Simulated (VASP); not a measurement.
# Fe (P-1) in VASP: further runs

Runs on Fe. Level: PBEsol. Tasks: single point.

All numbers are computed with VASP 6.6.1; they aren't measurements. Logs are shortened: lines on timing, memory, paths and dates and some standing lists are left out, and cuts for length are marked.

## Step 1: The structure

The typed cell holds 2 atoms: a = 2.415 Å, b = 2.647 Å, c = 4.273 Å, α = 89.96°, β = 89.90°, γ = 63.01°.

This isn't the form of Fe at room conditions, which is bcc.

## Step 2: Single point, PBEsol, collinear spin, typed start

INCAR

```
SYSTEM = Fe
ALGO = Normal
EDIFF = 1E-6
ENCUT = 520
GGA = PS
ISIF = 2
ISMEAR = 0
ISPIN = 2
LASPH = .True.
LCHARG = .False.
LMAXMIX = 4
LORBIT = 11
LREAL = .False.
LWAVE = .False.
MAGMOM = 4 4
NBANDS = 19
NELM = 150
PREC = Accurate
SIGMA = 0.1
```

KPOINTS

```
k-points
0
Gamma
  8 8 4
  0 0 0
```

POSCAR

```
Fe
1.0
    2.4153734936      0.0000000000      0.0000000000
    1.2012560615      2.3586740141      0.0000000000
    0.0072576999     -0.0001609533      4.2730867543
Fe
2
Direct
    0.8630046300      0.7705153400      0.7500009000
    0.1369953700      0.2294846600      0.2499990900
```

Potentials or basis: VASP PAW PBE potentials, release 64 (Fe).

Command:

```
cat potpaw_PBE.64/Fe/POTCAR > POTCAR
mpirun -np 1 vasp_std > vasp.out
```

OUTCAR:

```text
SYSTEM = Fe
   EDIFF = 1E-6
   ENCUT = 520
   GGA = PS
   ISIF = 2
   ISMEAR = 0
   ISPIN = 2
   LASPH = .True.
   LORBIT = 11
   LREAL = .False.
   NELM = 150
   PREC = Accurate

 ion  position               nearest neighbor table
   1  0.863  0.771  0.750-   2 2.49   2 2.49   2 2.68   2 2.68   2 2.68   2 2.69
   2  0.137  0.229  0.250-   1 2.49   1 2.49   1 2.68   1 2.68   1 2.68   1 2.69

  LATTYP: Found a triclinic cell.
 ALAT       =     2.4153734936
 B/A-ratio  =     1.0958772326
 C/A-ratio  =     1.7691230496
 COS(alpha) =     0.0007372433
 COS(beta)  =     0.0016984653
 COS(gamma) =     0.4538260193

  Lattice vectors:

 A1 = (   2.4153734936,   0.0000000000,   0.0000000000)
 A2 = (   1.2012560615,   2.3586740141,   0.0000000000)
 A3 = (   0.0072576999,  -0.0001609533,   4.2730867543)

Analysis of symmetry for initial positions (statically):
=====================================================================
 Subroutine PRICEL returns:
 Original cell was already a primitive cell.

 Routine SETGRP: Setting up the symmetry group for a
 triclinic supercell.

 Subroutine GETGRP returns: Found  2 space group operations
 (whereof  2 operations were pure point group operations)
 out of a pool of  2 trial point group operations.

The static configuration has the point symmetry S_2 .

Analysis of symmetry for dynamics (positions and initial velocities):
=====================================================================
 Subroutine PRICEL returns:
 Original cell was already a primitive cell.

 Routine SETGRP: Setting up the symmetry group for a
 triclinic supercell.

 Subroutine GETGRP returns: Found  2 space group operations
 (whereof  2 operations were pure point group operations)
 out of a pool of  2 trial point group operations.

The dynamic configuration has the point symmetry S_2 .

Analysis of structural, dynamic, and magnetic symmetry:
=====================================================================
 Subroutine PRICEL returns:
 Original cell was already a primitive cell.

 Routine SETGRP: Setting up the symmetry group for a
 triclinic supercell.

 Subroutine GETGRP returns: Found  2 space group operations
 (whereof  2 operations were pure point group operations)
 out of a pool of  2 trial point group operations.

The overall configuration has the point symmetry S_2 .

 Subroutine INISYM returns: Found  2 space group operations
 (whereof  2 operations are pure point group operations),
 and found     1 'primitive' translations

[... 116 lines left out ...]
  Fermi-wavevector in a.u.,A,eV,Ry     =   1.423367  2.689773 27.565039  2.025973
  Thomas-Fermi vector in A             =   2.543972
   LORBIT       =     11    0 simple, 1 ext, 2 COOP (PROOUT), +10 PAW based schemes
   GGA     = PS    functional components
   LHFCALC =     F    Hartree Fock is set to
   AEXX    =    0.0000 exact exchange contribution
   IVDW    =     0    specifies the selected vdW correction
   LEPSILON=     F    determine dielectric tensor
   LRPA    =     F    only Hartree local field effects (RPA)
 spin polarized calculation
 Gauss-broadening in eV      SIGMA  =   0.10
  energy-cutoff  :      520.00
  volume of cell :       24.34
 maximum number of plane-waves:       680
 NGX is ok and might be reduce to    18
   NGX =  9   NGY =  9   NGZ = 15

 number of electron      16.0000002 magnetization       5.1269242

 Free energy of the ion-electron system (eV)
  ---------------------------------------------------
  ext. energy  EPLUGINS =         0.00000000
  ---------------------------------------------------
  free energy    TOTEN  =       -17.38650596 eV

  energy without entropy =      -17.37623169  energy(sigma->0) =      -17.38136882

 E-fermi :   5.2306     XC(G=0): -12.8697

 val. band max:        5.2278483065   @ k =   0.3750   0.5000   0.5000
 cond. band min:       5.2344121044   @ k =  -0.3750   0.1250   0.5000
 fundamental gap:      0.0065637979
 Fermi energy:         5.2305853472

 spin component 1

 k-point     1 :       0.0000    0.0000    0.0000
  band No.  band energies     occupation
      1      -3.1681      1.00000
      2       0.3778      1.00000
      3       2.2925      1.00000
      4       2.3658      1.00000
      5       3.0827      1.00000
      6       3.1035      1.00000
[... 517 lines left out ...]
     18      24.4013      0.00000
     19      25.0995      0.00000

 [... further k-points ...]

 spin component 2

 k-point     1 :       0.0000    0.0000    0.0000
  band No.  band energies     occupation
      1      -2.8225      1.00000
      2       1.7760      1.00000
      3       4.4550      1.00000
      4       4.4699      1.00000
      5       5.0444      0.99577
      6       5.5598      0.00000
[... 517 lines left out ...]
     18      25.2018      0.00000
     19      25.8364      0.00000

 [... further k-points ...]

------------------------ aborting loop because EDIFF is reached ----------------------------------------

  FORCE on cell =-STRESS in cart. coord.  units (eV):
  Direction    XX          YY          ZZ          XY          YZ          ZX
  --------------------------------------------------------------------------------------
  -------------------------------------------------------------------------------------
  Total       -1.4257930     -1.7534493     -1.6708348     -0.0223470      0.0003336      0.0054966
  in kB      -93.8367872   -115.4010787   -109.9639084     -1.4707380      0.0219536      0.3617513
  external PRESSURE =    -106.4005914 kB  Pullay stress =       0.0000000 kB

 VOLUME and BASIS-vectors are now :
 -----------------------------------------------------------------------------
  energy-cutoff  :      520.00
  volume of cell :       24.34
      direct lattice vectors                 reciprocal lattice vectors
     2.415373494  0.000000000  0.000000000     0.414014645 -0.210854743 -0.000711133
     1.201256062  2.358674014  0.000000000     0.000000000  0.423967023  0.000015969
     0.007257700 -0.000160953  4.273086754     0.000000000  0.000000000  0.234022864

 POSITION                                       TOTAL-FORCE (eV/Angst)
 -----------------------------------------------------------------------------------
      3.01551      1.81727      3.20482        -0.024873      0.064002      0.000122
      0.60838      0.54124      1.06827         0.024873     -0.064002     -0.000122
 -----------------------------------------------------------------------------------
    total drift:                                0.000000     -0.000000      0.000001

  FREE ENERGIE OF THE ION-ELECTRON SYSTEM (eV)
  ---------------------------------------------------
  free  energy   TOTEN  =       -17.3865059575 eV

  energy  without entropy=      -17.3762316919  energy(sigma->0) =      -17.38136882

 total charge

# of ion       s       p       d       tot
------------------------------------------
    1        0.470   0.485   6.197   7.152
    2        0.470   0.485   6.197   7.152
--------------------------------------------------
tot          0.940   0.969  12.394  14.304

 magnetization (x)

# of ion       s       p       d       tot
------------------------------------------
    1       -0.013  -0.036   2.600   2.551
    2       -0.013  -0.036   2.600   2.551
--------------------------------------------------
tot         -0.027  -0.071   5.200   5.102
```

stdout:

```text
POSCAR found type information on POSCAR Fe
 POSCAR found :  1 types and       2 ions
 scaLAPACK will be used
 -----------------------------------------------------------------------------
|                                                                             |
|                                                                             |
|     You enforced a specific xc type in the INCAR file but a different       |
|     I HOPE YOU KNOW WHAT YOU ARE DOING!                                     |
|                                                                             |
 -----------------------------------------------------------------------------

 LDA part: xc-table for (Slater+PW92), standard interpolation
 POSCAR, INCAR and KPOINTS ok, starting setup
 FFT: planning ... GRIDC
 FFT: planning ... GRID_SOFT
 FFT: planning ... GRID
 WAVECAR not read
 entering main loop
```

Run time: 75 s. Hardware: 1 thread of AMD EPYC 7R13 (Zen 3), shared host; peak memory 0.17 GiB.

Results:

| Quantity | Value |
| --- | --- |
| Free energy | -17.3865 eV |
| Pressure | -10.6 GPa |
| Largest force | 0.069 eV/Å |
| Band gap on the k mesh | none (metal or under the smearing width) |
| Net moment | 5.13 μB per cell |
| Site moments | Fe +2.55 μB |
| Valence electrons inside the program's atomic spheres | Fe 7.15 |

Forces on the atoms (eV/Å):
```
Fe  -0.025  0.064  0.000
Fe   0.025 -0.064  0.000
```

Stress tensor (GPa, compression positive):
```
 -9.38  -0.15   0.04
 -0.15 -11.54   0.00
  0.04   0.00 -11.00
```

Levels at points of the mesh, in eV from the Fermi level:
Spin up:
| k point | band 9 | band 10 | band 11 | band 12 | band 13 | band 14 |
| --- | --- | --- | --- | --- | --- | --- |
| (0.00, 0.00, 0.00) | -1.23 | -1.01 | -0.47 | -0.45 | 5.60 | 18.12 |
| (0.50, 0.00, 0.00) | -0.41 | -0.38 | 1.41 | 4.14 | 8.78 | 9.33 |
| (0.00, 0.50, 0.00) | -0.58 | -0.41 | 1.47 | 1.80 | 9.16 | 9.74 |
| (0.50, 0.50, 0.00) | -0.39 | -0.36 | 1.38 | 4.21 | 8.76 | 9.30 |
| (0.00, 0.00, 0.50) | -1.25 | -1.25 | -0.86 | -0.86 | 13.25 | 13.25 |
| (0.50, 0.00, 0.50) | -0.25 | -0.25 | 2.24 | 2.26 | 7.12 | 7.15 |
| (0.00, 0.50, 0.50) | -0.50 | -0.50 | 0.16 | 0.16 | 6.24 | 6.24 |
| (0.50, 0.50, 0.50) | -0.24 | -0.24 | 2.31 | 2.33 | 7.13 | 7.15 |
Spin down:
```tsv
k point	band 3	band 4	band 5	band 6	band 7	band 8	band 9	band 10
(0.00, 0.00, 0.00)	-0.78	-0.76	-0.19	0.33	0.38	0.89	0.95	1.74
(0.50, 0.00, 0.00)	-2.49	-0.71	-0.11	0.26	0.31	2.06	2.21	2.32
(0.00, 0.50, 0.00)	-1.91	-1.73	-1.18	-0.59	0.78	2.22	2.50	2.52
(0.50, 0.50, 0.00)	-2.50	-0.67	-0.15	0.32	0.35	2.06	2.22	2.33
(0.00, 0.00, 0.50)	-0.94	-0.94	-0.44	-0.44	0.68	0.68	1.35	1.35
(0.50, 0.00, 0.50)	-1.52	-1.51	0.58	0.58	1.29	1.30	2.31	2.31
(0.00, 0.50, 0.50)	-1.67	-1.67	0.33	0.33	1.57	1.57	2.35	2.35
(0.50, 0.50, 0.50)	-1.53	-1.52	0.56	0.56	1.28	1.28	2.32	2.32
```

Caveat: the k mesh is coarse (spacing up to 0.37 Å⁻¹), so the values aren't converged; the PAW data sets were made with another functional, which shifts forces and pressure a little.

## Step 3: Single point, PBEsol, collinear spin, typed start

This run uses another cell than the first one, of 10.81 Å³/atom, 0.888 times its volume.

INCAR

```
PREC = Accurate
ENCUT = 520
EDIFF = 1E-7
ISMEAR = 0
SIGMA = 0.1
LREAL = F
LASPH = T
NELM = 150
ALGO = Normal
ISIF = 2
LWAVE = F
LCHARG = F
ISPIN = 2
MAGMOM = 2.81 2.81
LORBIT = 11
LMAXMIX = 4
GGA = PS
NBANDS = 19
```

KPOINTS

```
regular mesh
0
Gamma
  10 8 6
```

POSCAR

```
Fe
1.0
    2.4043189894     -0.2080886968     -0.0021289270
    0.9925543045      2.1982423076     -0.0007499450
    0.0034720215     -0.0002228031      3.9351714172
Fe
2
Direct
    0.7500016977      0.7500036523      0.7499996259
    0.2499983023      0.2499963477      0.2500003641
```

Potentials or basis: VASP PAW PBE potentials, release 64 (Fe).

Command:

```
cat potpaw_PBE.64/Fe/POTCAR > POTCAR
mpirun -np 1 vasp_std > vasp.out
```

It took 72 s on 1 thread of AMD EPYC 9R45 (Zen 5), shared host; peak memory 0.18 GiB.

Results (log left out):

```
Free energy                                           : -17.8357 eV
Pressure                                              : -0.1 GPa
Band gap on the k mesh                                : none (metal or under the smearing width)
Net moment                                            : 4.15 μB per cell
Site moments                                          : Fe +2.06 μB
Valence electrons inside the program's atomic spheres : Fe 7.38
```

Levels at points of the mesh, in eV from the Fermi level:
Spin up:
```tsv
k point	band 7	band 8	band 9	band 10	band 11	band 12	band 13	band 14
(0.00, 0.00, 0.00)	-1.08	-1.06	-1.00	-0.85	0.42	0.49	7.79	18.65
(0.50, 0.00, 0.00)	-1.13	-1.12	-0.66	-0.66	2.46	2.46	11.40	11.40
(0.00, 0.50, 0.00)	-1.13	-1.13	-0.65	-0.65	2.48	2.48	11.41	11.41
(0.50, 0.50, 0.00)	0.18	0.20	0.22	0.41	0.50	7.78	10.12	10.21
(0.00, 0.00, 0.50)	-1.25	-1.25	-1.11	-1.11	-1.00	-1.00	16.33	16.33
(0.50, 0.00, 0.50)	-0.86	-0.86	0.39	0.39	0.48	0.48	7.75	7.75
(0.00, 0.50, 0.50)	-0.86	-0.86	0.40	0.40	0.50	0.50	7.76	7.76
(0.50, 0.50, 0.50)	-1.35	-1.35	0.35	0.35	5.33	5.33	8.26	8.26
```
Spin down:
```csv
k point,band 4,band 5,band 6,band 7,band 8,band 9
"(0.00, 0.00, 0.00)",-0.63,-0.63,-0.61,0.63,1.38,1.48
"(0.50, 0.00, 0.00)",-1.98,-1.48,-1.48,1.19,1.19,1.79
"(0.00, 0.50, 0.00)",-1.97,-1.48,-1.47,1.18,1.18,1.78
"(0.50, 0.50, 0.00)",-2.00,0.62,1.37,1.77,2.26,2.27
"(0.00, 0.00, 0.50)",-1.35,-0.93,-0.93,0.82,0.82,1.15
"(0.50, 0.00, 0.50)",-1.99,0.60,0.60,1.36,1.36,1.76
"(0.00, 0.50, 0.50)",-1.98,0.61,0.61,1.35,1.35,1.76
"(0.50, 0.50, 0.50)",-2.30,-0.28,-0.28,0.54,0.54,2.43
```

Caveat: the PAW data sets were made with another functional, which shifts forces and pressure a little.
